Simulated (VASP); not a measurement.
# HCl (Fm-3m) in VASP: single point with PBE+D3(BJ)

Aim: the single point of HCl with PBE+D3(BJ).

Everything below comes from runs of VASP 6.6.1. Logs are shortened: lines on timing, memory, paths and dates and some standing lists are left out, and cuts for length are marked.

### Step 1. Starting point

The structure is cubic, space group Fm-3m (No. 225). The conventional cell has a = 5.475 Å, b = 5.475 Å, c = 5.475 Å, α = 90.00°, β = 90.00°, γ = 90.00°. H (site symmetry m-3m) has 6 Cl at 2.74 Å as nearest neighbours. Cl (site symmetry m-3m) is surrounded by 6 H at 2.74 Å.

The real solid is made of molecules; this cell is a model form.

### Step 2. Single point, PBE+D3(BJ)

File INCAR:

```
SYSTEM = HCl
PREC = Accurate
ENCUT = 520
EDIFF = 1E-6
ISMEAR = 0
SIGMA = 0.1
LREAL = .False.
LASPH = .True.
NELM = 60
ALGO = Fast
ISIF = 2
LWAVE = .False.
LCHARG = .False.
GGA = PE
IVDW = 12
NBANDS = 11
```

File KPOINTS:

```
Automatic mesh
0
Gamma
  6 6 6
  0 0 0
```

File POSCAR:

```
HCl
1.0
    0.0000000000      2.7375000000      2.7375000000
    2.7375000000      0.0000000000      2.7375000000
    2.7375000000      2.7375000000      0.0000000000
H Cl
1 1
Direct
    0.0000000000      0.0000000000      0.0000000000
    0.5000000000      0.5000000000      0.5000000000
```

Potentials or basis: VASP PAW PBE potentials, release 64 (H, Cl).

The run is started by

```
$ cat potpaw_PBE.64/H/POTCAR potpaw_PBE.64/Cl/POTCAR > POTCAR
$ mpirun -np 1 vasp_std > vasp.out
```

OUTCAR:

```text
SYSTEM = HCl
   PREC = Accurate
   ENCUT = 520
   EDIFF = 1E-6
   ISMEAR = 0
   LREAL = .False.
   LASPH = .True.
   NELM = 60
   ISIF = 2
   GGA = PE
   IVDW = 12
 IVDW          = 12

 ion  position               nearest neighbor table
   1  0.000  0.000  0.000-
   2  0.500  0.500  0.500-

  LATTYP: Found a face centered cubic cell.
 ALAT       =     5.4750000000

  Lattice vectors:

 A1 = (   0.0000000000,   2.7375000000,   2.7375000000)
 A2 = (   2.7375000000,   0.0000000000,   2.7375000000)
 A3 = (   2.7375000000,   2.7375000000,   0.0000000000)

Analysis of symmetry for initial positions (statically):
=====================================================================
 Subroutine PRICEL returns:
 Original cell was already a primitive cell.

 Routine SETGRP: Setting up the symmetry group for a
 face centered cubic supercell.

 Subroutine GETGRP returns: Found 48 space group operations
 (whereof 48 operations were pure point group operations)
 out of a pool of 48 trial point group operations.

The static configuration has the point symmetry O_h .

Analysis of symmetry for dynamics (positions and initial velocities):
=====================================================================
 Subroutine PRICEL returns:
 Original cell was already a primitive cell.

 Routine SETGRP: Setting up the symmetry group for a
 face centered cubic supercell.

 Subroutine GETGRP returns: Found 48 space group operations
 (whereof 48 operations were pure point group operations)
 out of a pool of 48 trial point group operations.

The dynamic configuration has the point symmetry O_h .

 Subroutine INISYM returns: Found 48 space group operations
 (whereof 48 operations are pure point group operations),
 and found     1 'primitive' translations

----------------------------------------------------------------------------------------

                                     Primitive cell

  volume of cell :      41.0291

  direct lattice vectors                    reciprocal lattice vectors
     0.000000000  2.737500000  2.737500000    -0.182648402  0.182648402  0.182648402
     2.737500000  0.000000000  2.737500000     0.182648402 -0.182648402  0.182648402
     2.737500000  2.737500000  0.000000000     0.182648402  0.182648402 -0.182648402

  length of vectors
     3.871409627  3.871409627  3.871409627     0.316356312  0.316356312  0.316356312

  position of ions in fractional coordinates (direct lattice)
     0.000000000  0.000000000  0.000000000
     0.500000000  0.500000000  0.500000000

  ion indices of the primitive-cell ions
   primitive index   ion index
                 1           1
                 2           2

----------------------------------------------------------------------------------------

 KPOINTS: Automatic mesh

Automatic generation of k-mesh.
 Grid dimensions read from file:
 generate k-points for:    6    6    6

 Generating k-lattice:

  Cartesian coordinates                     Fractional coordinates (reciprocal lattice)
    -0.030441400  0.030441400  0.030441400     0.166666667  0.000000000  0.000000000
     0.030441400 -0.030441400  0.030441400     0.000000000  0.166666667  0.000000000
     0.030441400  0.030441400 -0.030441400     0.000000000  0.000000000  0.166666667

  Length of vectors
     0.052726052  0.052726052  0.052726052

  Shift w.r.t. Gamma in fractional coordinates (k-lattice)
     0.000000000  0.000000000  0.000000000

 Subroutine IBZKPT returns following result:
 ===========================================

 Found     16 irreducible k-points:

 Following reciprocal coordinates:
            Coordinates               Weight
  0.000000  0.000000  0.000000      1.000000
  0.166667  0.000000  0.000000      8.000000
  0.333333  0.000000  0.000000      8.000000
  0.500000  0.000000  0.000000      4.000000
  0.166667  0.166667  0.000000      6.000000
  0.333333  0.166667  0.000000     24.000000
[... 8 lines left out ...]
 -0.333333  0.333333  0.166667     24.000000
 -0.333333  0.500000  0.166667     12.000000
   k-points           NKPTS =     16   k-points in BZ     NKDIM =     16   number of bands    NBANDS=     11
   number of dos      NEDOS =    301   number of ions     NIONS =      2
   total plane-waves  NPLWV =  27000
   dimension x,y,z NGX =    30 NGY =   30 NGZ =   30
   dimension x,y,z NGXF=    60 NGYF=   60 NGZF=   60
   ions per type =               1   1
   NGX,Y,Z   is equivalent  to a cutoff of  12.88, 12.88, 12.88 a.u.
   NGXF,Y,Z  is equivalent  to a cutoff of  25.77, 25.77, 25.77 a.u.
 SYSTEM =  HCl
   PREC   = accura    normal or accurate (medium, high low for compatibility)
   ISTART =      0    job   : 0-new  1-cont  2-samecut
   ICHARG =      2    charge: 1-file 2-atom 10-const
   ISPIN  =      1    spin polarized calculation?
   LNONCOLLINEAR =      F non collinear calculations
   LSORBIT =      F    spin-orbit coupling
   LASPH  =      T    aspherical Exc in radial PAW
   ENCUT  =  520.0 eV  38.22 Ry    6.18 a.u.   7.20  7.20  7.20*2*pi/ulx,y,z
   NELM   =     60;   NELMIN=  2; NELMDL= -5     # of ELM steps
   EDIFF  = 0.1E-05   stopping-criterion for ELM
   LREAL  =      F    real-space projection
   EDIFFG = 0.1E-04   stopping-criterion for IOM
   NSW    =      0    number of steps for IOM
   IBRION =     -1    ionic relax: 0-MD 1-quasi-New 2-CG
   NFREE  =      0    steps in history (QN), initial steepest desc. (CG)
   ISIF   =      2    stress and relaxation
   ISYM   =      2    0-nonsym 1-usesym 2-fastsym
   POTIM  = 0.5000    time-step for ionic-motion
   TEBEG  =    0.0;   TEEND  =   0.0 temperature during run
   PSTRESS=    0.0 pullay stress
   NELECT =       8.0000    total number of electrons
   NUPDOWN=      -1.0000    fix difference up-down
   EMIN   =  10.00;   EMAX   =-10.00  energy-range for DOS
   EFERMI =   0.00;   METHOD = LEGACY
   ISMEAR =     0;   SIGMA  =   0.10  broadening in eV -4-tet -1-fermi 0-gaus
   EFERMI_NEDOS =   21; number of points for ismear=-14 and -15
   IALGO  =     68    algorithm
   IMIX   =      4    mixing-type and parameters
     AMIX     =   0.40;   BMIX     =  1.00
     AMIX_MAG =   1.60;   BMIX_MAG =  1.00
  volume/ion in A,a.u.               =      20.51       138.44
  Fermi-wavevector in a.u.,A,eV,Ry     =   0.949308  1.793933 12.261388  0.901187
  Thomas-Fermi vector in A             =   2.077579
   LORBIT       =      0    0 simple, 1 ext, 2 COOP (PROOUT), +10 PAW based schemes
   GGA     = PE    functional components
   LHFCALC =     F    Hartree Fock is set to
   AEXX    =    0.0000 exact exchange contribution
   IVDW    =    12    specifies the selected vdW correction
   LEPSILON=     F    determine dielectric tensor
   LRPA    =     F    only Hartree local field effects (RPA)
 non-spin polarized calculation
 RMM-DIIS sequential band-by-band and
 Gauss-broadening in eV      SIGMA  =   0.10
  energy-cutoff  :      520.00
  volume of cell :       41.03
 maximum number of plane-waves:      1125
 NGX is ok and might be reduce to    30
   NGX = 15   NGY = 15   NGZ = 15

 number of electron       8.0000001 magnetization

 Free energy of the ion-electron system (eV)
  ---------------------------------------------------
  ext. energy  EPLUGINS =         0.00000000
  ---------------------------------------------------
  free energy    TOTEN  =        -2.86854181 eV

  energy without entropy =       -2.86409740  energy(sigma->0) =       -2.86631960

 E-fermi :  -2.2807     XC(G=0):  -7.5978

 val. band max:       -2.3215642436   @ k =   0.0000   0.0000   0.0000
 cond. band min:      -1.4896128708   @ k =   0.3333   0.3333   0.0000
 fundamental gap:      0.8319513728
 Fermi energy:        -2.2807241639

 k-point     1 :       0.0000    0.0000    0.0000
  band No.  band energies     occupation
      1     -15.3583      2.00000
      2      -2.4115      1.93554
      3      -2.3216      1.43644
      4      -2.3216      1.43644
      5      -2.3216      1.43644
      6       9.2926      0.00000
      7      10.4568      0.00000
      8      10.4568      0.00000
      9      10.4568      0.00000
     10      12.7533      0.00000
     11      12.7533      0.00000

 k-point     2 :       0.1667    0.0000    0.0000
  band No.  band energies     occupation
      1     -15.2718      2.00000
      2      -3.7135      2.00000
      3      -2.3671      1.77825
      4      -2.3671      1.77825
      5      -1.1419      0.00000
      6       8.2874      0.00000
      7      10.1594      0.00000
      8      10.4461      0.00000
      9      10.4461      0.00000
     10      11.8651      0.00000
     11      11.8651      0.00000

 k-point     3 :       0.3333    0.0000    0.0000
  band No.  band energies     occupation
      1     -15.0888      2.00000
      2      -4.7905      2.00000
      3      -2.4542      1.98582
      4      -2.4542      1.98582
      5      -0.3132      0.00000
      6       6.5798      0.00000
      7       9.4993      0.00000
      8       9.4993      0.00000
      9      11.1391      0.00000
     10      13.1667      0.00000
     11      13.1667      0.00000

 k-point     4 :       0.5000    0.0000    0.0000
  band No.  band energies     occupation
      1     -14.9919      2.00000
      2      -5.2100      2.00000
      3      -2.4959      1.99766
      4      -2.4959      1.99766
      5      -0.0149      0.00000
      6       5.9047      0.00000
      7       9.0776      0.00000
      8       9.0776      0.00000
      9      12.2343      0.00000
     10      14.7611      0.00000
     11      14.7611      0.00000
[... 127 lines left out ...]
 k-point    14 :       0.5000    0.3333    0.1667
  band No.  band energies     occupation
      1     -14.9754      2.00000
      2      -4.5171      2.00000
      3      -3.0644      2.00000
      4      -2.7620      2.00000
      5      -0.8173      0.00000
      6       7.8858      0.00000
      7       8.3117      0.00000
      8      10.1354      0.00000
      9      12.4646      0.00000
     10      12.9389      0.00000
     11      15.3801      0.00000

 k-point    15 :      -0.3333    0.3333    0.1667
  band No.  band energies     occupation
      1     -14.9135      2.00000
      2      -4.5090      2.00000
      3      -3.2853      2.00000
      4      -2.9603      2.00000
      5      -0.7891      0.00000
      6       7.6745      0.00000
      7       8.8396      0.00000
      8      10.0067      0.00000
      9      12.7823      0.00000
     10      13.4039      0.00000
     11      15.0461      0.00000

 k-point    16 :      -0.3333    0.5000    0.1667
  band No.  band energies     occupation
      1     -14.8887      2.00000
      2      -3.7810      2.00000
      3      -3.7643      2.00000
      4      -3.2386      2.00000
      5      -1.2373      0.00000
      6       8.0562      0.00000
      7       9.3446      0.00000
      8      10.0088      0.00000
      9      13.4011      0.00000
     10      13.5871      0.00000
     11      15.1662      0.00000

------------------------ aborting loop because EDIFF is reached ----------------------------------------

 Edisp (eV)   -0.20431

 E8    (eV) :    -0.0610

  FORCE on cell =-STRESS in cart. coord.  units (eV):
  Direction    XX          YY          ZZ          XY          YZ          ZX
  --------------------------------------------------------------------------------------
  -------------------------------------------------------------------------------------
  Total      -2.52198    -2.52198    -2.52198     0.00000     0.00000    -0.00000
  in kB     -98.48266   -98.48266   -98.48266     0.00000     0.00000    -0.00000
  external pressure =      -98.48 kB  Pullay stress =        0.00 kB

 VOLUME and BASIS-vectors are now :
 -----------------------------------------------------------------------------
  energy-cutoff  :      520.00
  volume of cell :       41.03
      direct lattice vectors                 reciprocal lattice vectors
     0.000000000  2.737500000  2.737500000    -0.182648402  0.182648402  0.182648402
     2.737500000  0.000000000  2.737500000     0.182648402 -0.182648402  0.182648402
     2.737500000  2.737500000  0.000000000     0.182648402  0.182648402 -0.182648402

 POSITION                                       TOTAL-FORCE (eV/Angst)
 -----------------------------------------------------------------------------------
      0.00000      0.00000      0.00000         0.000000      0.000000     -0.000000
      2.73750      2.73750      2.73750        -0.000000     -0.000000      0.000000
 -----------------------------------------------------------------------------------
    total drift:                                0.000000     -0.000000      0.000000

  FREE ENERGIE OF THE ION-ELECTRON SYSTEM (eV)
  ---------------------------------------------------
  free  energy   TOTEN  =        -3.0728535933 eV

  energy  without entropy=       -3.0684091844  energy(sigma->0) =       -3.07063139
```

It took 10 s on 1 thread of Intel Xeon Platinum 8375C at 2.90GHz (Ice Lake), shared host; peak memory 0.16 GiB.

Results:

- Free energy: -3.0729 eV
- Pressure: -9.8 GPa
- Band gap on the k mesh: none (metal or under the smearing width)
- Dispersion energy per atom: -0.102 eV

Levels at points of the mesh, in eV from the Fermi level:
```csv
k point,band 1,band 2,band 3,band 4,band 5,band 6,band 7,band 8
"(0.00, 0.00, 0.00)",-13.08,-0.13,-0.04,-0.04,-0.04,11.57,12.74,12.74
"(0.50, 0.00, 0.00)",-12.71,-2.93,-0.22,-0.22,2.27,8.19,11.36,11.36
"(0.50, 0.50, 0.00)",-12.61,-1.72,-0.66,-0.66,-0.12,9.69,12.32,15.01
```

Caveat: pairwise dispersion overbinds metals, which lowers pressure and volume.
